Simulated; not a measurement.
# TiNCl (single layer cut from the bulk crystal) (one layer): Fermi surface or band edges

Is TiNCl (single layer cut from the bulk crystal) (one layer) a metal, and what do its states look like over the zone? Levels and slopes are computed on a dense mesh; the geometry is as given.

Computed with an electronic-structure code (DFT PBE, spin-orbit coupling, plane waves, PAW; levels and slopes on a dense k mesh at the converged density, unless a step's input says otherwise).

## (1) The structure to begin with

It takes space group Pmmn (No. 59, orthorhombic). The conventional cell has a = 3.258 Å, b = 3.937 Å, c = 18.150 Å, α = 90.00°, β = 90.00°, γ = 90.00°. Around Ti (site symmetry mm2) lie 4 N at 2.01 Å and 2 Cl at 2.42 Å. N (site symmetry mm2) has 4 Ti at 2.01 Å as nearest neighbours. Cl (site symmetry mm2) is surrounded by 2 Ti at 2.42 Å.

Coordinates:

```xyz
6
Lattice="3.2580 0.0000 0.0000 0.0000 3.9370 0.0000 0.0000 0.0000 18.1500" Properties=species:S:1:pos:R:3 pbc="T T T"
Ti    0.0000    1.9685    9.8553
Ti    1.6290    0.0000    8.2947
N     1.6290    1.9685    8.6848
N     0.0000    0.0000    9.4651
Cl    1.6290    1.9685   11.6500
Cl    0.0000    0.0000    6.5000
```

The structure comes from the Crystallography Open Database and is not relaxed.

## (2) Self-consistency and the dense mesh

File input.yaml:

```yaml
crystal:
  lattice:
    - [3.258, 0.0, 0.0]
    - [0.0, 3.937, 0.0]
    - [0.0, 0.0, 18.14998]
  atoms:
    - { symbol: Ti, position: [0.0, 0.5, 0.54299178] }
    - { symbol: Ti, position: [0.5, 0.0, 0.45700822] }
    - { symbol: "N", position: [0.5, 0.5, 0.47850411] }
    - { symbol: "N", position: [0.0, 0.0, 0.52149589] }
    - { symbol: Cl, position: [0.5, 0.5, 0.64187288] }
    - { symbol: Cl, position: [0.0, 0.0, 0.35812712] }
basis:
  ecutwfc: 420
kpoints:
  mp_grid: { grid: [20, 16, 1] }
hamiltonian:
  xc: pbe
scf:
  occupations: { method: gaussian, width: 0.05 }
output:
  forces: true
  eigenvalues: true
  eigenstates:
    nscf_kmesh: { grid: [36, 30, 1] }
    top_band: c12
    de_dk: true
    localisation: true
checkpoint:
  write: ck
  compress: false
  write_wavefunctions: false
  write_every: 100000
magnetization:
  noncollinear: true
  spin_orbit: true
```

The run is started by

```bash
> dft run input.yaml --threads 2 --pin off --max-ram 5120MiB --backend cpu --events-out ev --progress --plain --runs-dir out
```

**Question.** What will these runs give? Wanted: gap; valence top; conduction bottom.

**Answer**, as computed:

```
         quantity                                                value
              gap                                      0.62 eV, direct
      valence top  one maximum at Γ, principal masses 0.17 and 0.28 mₑ
conduction bottom  one minimum at Γ, principal masses 0.18 and 0.38 mₑ
```

What this shows: The gap is direct, 0.62 eV at this level of theory, which underestimates gaps.

Timing: the run behind this (6 atoms in its input) needed 17 min of wall time on 2 threads of Arm Neoverse V1, with a peak memory of 3.6 GiB. The host was shared with other jobs. The program was a development build.
